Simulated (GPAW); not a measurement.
The system is BiBrO.

```xyz
6
Lattice="3.9160 0.0000 0.0000 0.0000 3.9160 0.0000 0.0000 0.0000 8.0770" Properties=species:S:1:pos:R:3 pbc="T T T"
Bi    1.9580    0.0000    6.8331
Bi    0.0000    1.9580    1.2439
Br    1.9580    0.0000    2.8027
Br    0.0000    1.9580    5.2743
O     1.9580    1.9580    0.0000
O     0.0000    0.0000    0.0000
```

```yaml
Program: GPAW 26.7.0
Task: single point
Functional: PBEsol
Potentials_or_basis: PAW data sets generated in the run's folder for this functional
Cutoff: 800 eV
Basis: pw
k_mesh: 7 × 7 × 4
Occupations: fermi-dirac, width 0.05 eV
Spin: no spin polarisation
```

On this cell: pressure -0.2 GPa; largest force 0.144 eV/Å; band gap on the k mesh 2.05 eV, indirect (least direct gap 2.25 eV).

The same run follows on a disturbed copy (atoms moved at random, drawn with an rms of 0.05 Å):

```
CELL_PARAMETERS angstrom
3.91600 0.00000 0.00000
0.00000 3.91600 0.00000
0.00000 0.00000 8.07700
ATOMIC_POSITIONS crystal
Bi 0.49895 0.99835 0.83958
Bi 0.00931 0.50260 0.14946
Br 0.51307 0.99770 0.34601
Br 0.00121 0.49586 0.65251
O 0.50133 0.50282 0.99471
O 0.01812 0.00391 0.99955
```

Q: What does the disturbed cell give?

A: The energy moves by +4.0 meV/atom; pressure -0.3 GPa; largest force 0.488 eV/Å; band gap on the k mesh 2.04 eV, indirect (least direct gap 2.26 eV).

Forces on the atoms (eV/Å):
```
Bi   0.099  0.057  0.169
Bi  -0.034  0.007  0.207
Br  -0.065  0.028 -0.162
Br   0.099  0.046  0.062
O    0.296 -0.051 -0.003
O   -0.395 -0.088 -0.272
```

Stress tensor (GPa, compression positive):
```
-0.56 -0.01 -0.68
-0.01 -0.16 -0.13
-0.68 -0.13 -0.16
```

Caveats: spin-orbit coupling is left out, which as a rule narrows the gap of such compounds by several tenths of an eV; an odd mesh through Γ misses points on the zone boundary, where band edges often lie.

Cost: of two timed runs behind this (PBEsol single point; inputs of 6 atoms), the shorter took 1.8 min of wall time and the longer 6.7 min, on 1 to 4 threads or MPI ranks of Intel Xeon 6975P-C (Granite Rapids) or Intel Xeon at 2.5 GHz (Skylake/Cascade Lake). The hosts were shared with other jobs, which can slow a run.
